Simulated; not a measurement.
# Al3GaN4: tests of the settings

An exercise on one series of results from a longer session: the logs are not shown, and one member is left open.

Program: an electronic-structure code. Level of theory: DFT PBE, scalar-relativistic, plane waves, PAW. These are calculated values, not measurements.

## The structure to begin with

It takes space group P-43m (No. 215, cubic). Conventional cell: a = 4.401 Å, b = 4.401 Å, c = 4.401 Å, α = 90.00°, β = 90.00°, γ = 90.00°. Around Al (site symmetry -42m) lie 4 N at 1.89 Å. Ga (site symmetry -43m) is surrounded by 4 N at 1.95 Å. N (site symmetry 3m) has 3 Al at 1.89 Å and 1 Ga at 1.95 Å as nearest neighbours.

As a file:

```xyz
8
Lattice="4.4014 0.0000 0.0000 0.0000 4.4014 0.0000 0.0000 0.0000 4.4014" Properties=species:S:1:pos:R:3 pbc="T T T"
Al    2.2007    2.2007    0.0000
Al    2.2007    0.0000    2.2007
Al    0.0000    2.2007    2.2007
Ga    0.0000    0.0000    0.0000
N     3.2754    3.2754    1.1260
N     3.2754    1.1260    3.2754
N     1.1260    3.2754    3.2754
N     1.1260    1.1260    1.1260
```

Source of the structure: the Materials Project (structure only). It is taken as it stands there.

Set-up of the first run:

input.yaml reads:

```yaml
crystal:
  lattice:
    - [4.40143853, 0.0, 0.0]
    - [0.0, 4.40143853, 0.0]
    - [0.0, 0.0, 4.40143853]
  atoms:
    - { symbol: Al, position: [0.5, 0.5, 0.0] }
    - { symbol: Al, position: [0.5, 0.0, 0.5] }
    - { symbol: Al, position: [0.0, 0.5, 0.5] }
    - { symbol: Ga, position: [0.0, 0.0, 0.0] }
    - { symbol: "N", position: [0.74416343, 0.74416343, 0.25583657] }
    - { symbol: "N", position: [0.74416343, 0.25583657, 0.74416343] }
    - { symbol: "N", position: [0.25583657, 0.74416343, 0.74416343] }
    - { symbol: "N", position: [0.25583657, 0.25583657, 0.25583657] }
basis:
  ecutwfc: 420
kpoints:
  mp_grid: { grid: [4, 4, 4] }
hamiltonian:
  xc: pbe
scf:
  occupations: { method: gaussian, width: 0.1 }
output:
  forces: true
  stress: true
  eigenvalues: true
```

Run with:

```bash
> dft run input.yaml --threads 2 --pin off --max-ram 5120MiB --backend cpu --events-out ev --progress --plain --runs-dir out
```

Among the steps run: Quick check of gap, pressure and forces; Base run on a denser mesh; Plane-wave cutoff set to 150 eV; Plane-wave cutoff: 200 eV; Plane-wave cutoff: 250 eV; Plane-wave cutoff set to 300 eV; Plane-wave cutoff: 350 eV; Plane-wave cutoff: 380 eV; Plane-wave cutoff set to 460 eV; Plane-wave cutoff set to 520 eV; Plane-wave cutoff set to 600 eV; Plane-wave cutoff: 700 eV; Plane-wave cutoff set to 850 eV.

One of the session's tables, all rows but one given; the rest of the session is left out.

```
cutoff (eV)  ΔE (meV/atom)  pressure (GPa)  largest change of a force component (eV/Å)  gap on the mesh (eV)
        150           9747           19.10                                       0.183                 1.445
        200           2875           17.15                                       0.027                 2.856
        250              ?               ?                                           ?                     ?
        300            151            4.93                                       0.006                 3.457
        350           34.9            4.71                                       0.003                 3.461
        380           13.6            4.89                                       0.001                 3.457
        420           3.06            4.99                                       0.000                 3.457
        460           0.76            4.99                                       0.000                 3.457
        520           0.40            4.99                                       0.000                 3.457
        600           0.21            4.98                                       0.000                 3.457
        700           0.09            4.97                                       0.000                 3.457
        850           0.00            4.97                                       0.000                 3.457
```

Estimate the missing values for cutoff (eV) = 250.

Worked estimate for «ΔE (meV/atom)». A straight line through the neighbours (200, 2875) and (300, 151) gives 2875 + (151 − 2875) × (250 − 200) / (300 − 200) = 1513; a parabola fitted to 4 rows on both sides gives 387.

The run gave: ΔE (meV/atom): 707; pressure (GPa): 10.85; largest change of a force component (eV/Å): 0.178; gap on the mesh (eV): 3.275. In «ΔE (meV/atom)» the line misses by +806 and the parabola by -320.

Caveats from the session: The settings are coarse, so take the values as rough. Warnings in the runs' records: cutoff below recommended.

Timing: 13 of the runs behind this (PBE single point; inputs of 8 atoms) needed 2 to 11 s of wall time each (median 3.9 s), on 2 threads of Intel Xeon at 2.5 GHz (Skylake/Cascade Lake). The hosts were shared, so the times are rough. The program was a development build.
